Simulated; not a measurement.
TaS2: relaxation of cell and atoms with PBE+D4

Crystal: TaS2.

```
Ta S
1.0
     3.33852    0.00000    0.00000
    -1.66926    2.89124    0.00000
     0.00000    0.00000   12.55107
Ta S
2 4
Direct
  0.00000 0.00000 0.75000
  0.00000 0.00000 0.25000
  0.33333 0.66667 0.37347
  0.66667 0.33333 0.87347
  0.66667 0.33333 0.62653
  0.33333 0.66667 0.12653
```

The cell is a database's computed one.

```
Program             : unnamed code
Task                : relaxation of cell and atoms
Functional          : PBE
Dispersion          : D4
Potentials or basis : built-in PAW
Cutoff              : 420 eV (not typed: the program's choice for these potentials)
k mesh              : 9 × 9 × 3
Occupations         : fermi-dirac, width 0.05 eV
Spin                : no spin polarisation
```

```json
{"Relaxed volume": "18.96 Å³/atom", "Relaxed cell": "a = 3.312 Å, b = 3.312 Å, c = 11.981 Å, α = 90.00°, β = 90.00°, γ = 120.00°", "Space group after relaxing (to 0.05 Å)": "P6_3/mmc (No. 194)", "Energy gained by relaxing": "7.8 meV/atom", "Ionic steps": "6", "Pressure after relaxing": "0.0 GPa"}
```

The path:
```
step  energy change (eV)  largest force (eV/Å)  volume (Å³)
   1              0.0000                0.1999       121.15
   2             -0.0372                0.0068       116.97
   3             -0.0473                0.0096       113.66
   4             -0.0474                0.0088       113.79
   5             -0.0474                0.0000       113.78
   6             -0.0465                0.0001       113.78
```

Final structure:
```cif
data_structure
_symmetry_space_group_name_H-M 'P 1'
_symmetry_Int_Tables_number 1
_cell_length_a 3.3115
_cell_length_b 3.3115
_cell_length_c 11.9809
_cell_angle_alpha 90.000
_cell_angle_beta 90.000
_cell_angle_gamma 120.000
_cell_volume 113.78
loop_
_atom_site_label
_atom_site_type_symbol
_atom_site_fract_x
_atom_site_fract_y
_atom_site_fract_z
_atom_site_occupancy
Ta1 Ta 0.00000 0.00000 0.75000 1
Ta2 Ta 0.00000 0.00000 0.25000 1
S1 S 0.33333 0.66667 0.38063 1
S2 S 0.66667 0.33333 0.88063 1
S3 S 0.66667 0.33333 0.61937 1
S4 S 0.33333 0.66667 0.11937 1
```

Wall time 16 s on 2 threads of Intel(R) Xeon(R) CPU @ 2.60GHz (Ice Lake) (shared host), peak memory 0.5 GiB.

Caveat: the plane-wave basis is chosen anew once the cell has moved, so the energies of steps on either side of that aren't comparable. Spin-orbit coupling is left out, which matters for the levels of Ta.
